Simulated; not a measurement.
# Frozen normal mode in AlGaN₂

Level of theory: DFT LDA, scalar-relativistic, plane waves, PAW. Settings: plane waves to 420 eV, k-mesh 8×8×4 (Γ-centred), Gaussian smearing 0.05 eV. No spin polarisation. Energies are free energies at this smearing, counted from the undisturbed cell; pressure is positive in compression.

Reference structure (relaxed at this level; it needn't be the usual structure):

```xyz
8
Lattice="3.1153 0.0000 0.0000 0.0000 3.1153 0.0000 0.0000 0.0000 8.7687" Properties=species:S:1:pos:R:3 pbc="T T T"
Al    1.5576    1.5576    2.1922
Al    1.5576    1.5576    6.5765
Ga    0.0000    0.0000    0.0000
Ga    0.0000    0.0000    4.3843
N     1.5576    0.0000    3.2446
N     1.5576    0.0000    7.6290
N     0.0000    1.5576    1.1397
N     0.0000    1.5576    5.5240
```

A zone-centre mode of this cell is frozen in: each atom moves by x times its row below, so x is the largest displacement.
```
atom ux uy uz
 Al1   0.093  -0.093  0.000
 Al2  -0.093   0.093  0.000
 Ga3  -0.707  -0.707  0.000
 Ga4   0.707   0.707  0.000
  N5   0.514   0.012  0.000
  N6  -0.514  -0.012  0.000
  N7  -0.012  -0.514  0.000
  N8   0.012   0.514  0.000
```

```
  x (Å)  ΔE (meV/cell) force along the mode (eV/Å) pressure (GPa) gap on the mesh (eV)
-0.2000          276.1                         2.75            -0.1                  2.97
-0.1000           69.2                         1.38             0.0                  3.03
 0.0000            0.0                         0.00             0.0                  3.05
 0.0250            4.3                        -0.35             0.0                  3.05
 0.0500           17.3                        -0.69             0.0                  3.05
 0.0750           38.9                            ?             0.0                     ?
 0.1250              ?                        -1.73            -0.1                     ?
 0.1500          155.5                        -2.07            -0.1                  3.01
 0.1750          211.6                        -2.41            -0.1                  2.99
```

By symmetry 0.2000 repeats -0.2000, -0.1500 repeats 0.1500, 0.1000 repeats -0.1000, -0.0500 repeats 0.0500 in energy, with the opposite slope along the path.

(1) Give the withheld values.

## Answers

(1) force along the mode (eV/Å) at x (Å) = 0.0750: -1.04; gap on the mesh (eV) at x (Å) = 0.0750: 3.04; ΔE (meV/cell) at x (Å) = 0.1250: 108.1; gap on the mesh (eV) at x (Å) = 0.1250: 3.02.

Time and hardware: 8 of the runs behind this (LDA single point; inputs of 8 atoms) took 8.4 to 9.4 s of wall time each (median 8.5 s), on 2 threads of Arm Neoverse N1 or Arm Neoverse V2. Launch command: `dft run input.yaml --threads 2 --pin off --max-ram 5120MiB --backend cpu --events-out ev --progress --plain --runs-dir out`. The hosts were shared, and the program was a development build.
